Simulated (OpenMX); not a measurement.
Li2O:

```xyz
3
Lattice="0.0000 2.3269 2.3269 2.3269 0.0000 2.3269 2.3269 2.3269 0.0000" Properties=species:S:1:pos:R:3 pbc="T T T"
O     0.0000    0.0000    0.0000
Li    1.1634    1.1634    1.1634
Li    3.4903    3.4903    3.4903
```

The cell comes from a database or a generator and needn't be the stable form of this composition.

```yaml
Program: OpenMX 3.8.5
Task: single point
Functional: PBE
Potentials_or_basis: OpenMX 2013 PBE set, O6.0-s2p2d1, Li8.0-s3p2, grid cutoff 400 Ry
k_mesh: 11 × 11 × 11
Occupations: fermi-dirac, width 0.05 eV
Spin: no spin polarisation
```


The same run follows on a disturbed copy (atoms moved at random, drawn with an rms of 0.05 Å):

```
O Li
1.0
     0.00000    2.32685    2.32685
     2.32685    0.00000    2.32685
     2.32685    2.32685    0.00000
O Li
1 2
Direct
  0.98517 0.00708 0.01581
  0.25708 0.23474 0.27505
  0.75130 0.73998 0.75352
```

Question: What does the disturbed cell give?

Answer: The energy moves by +6.7 meV/atom; pressure -0.5 GPa; largest force 0.307 eV/Å; band gap on the k mesh 4.99 eV, indirect (least direct gap 5.00 eV).

Forces on the atoms (eV/Å):
```
O   -0.238  0.184 -0.005
Li  -0.003 -0.305 -0.032
Li   0.247  0.117  0.028
```

Caveats: an odd mesh through Γ misses points on the zone boundary, where band edges often lie; the basis of atomic orbitals isn't converged, which shifts pressures, moduli and gaps.

Time and hardware: of two timed runs behind this (PBE single point; inputs of 3 atoms), the shorter took 3 min of wall time and the longer 3.2 min, on one thread of Arm Neoverse V1. Launch command: `openmx Li2O.dat -nt 1 > Li2O.std`. The hosts were shared with other jobs.
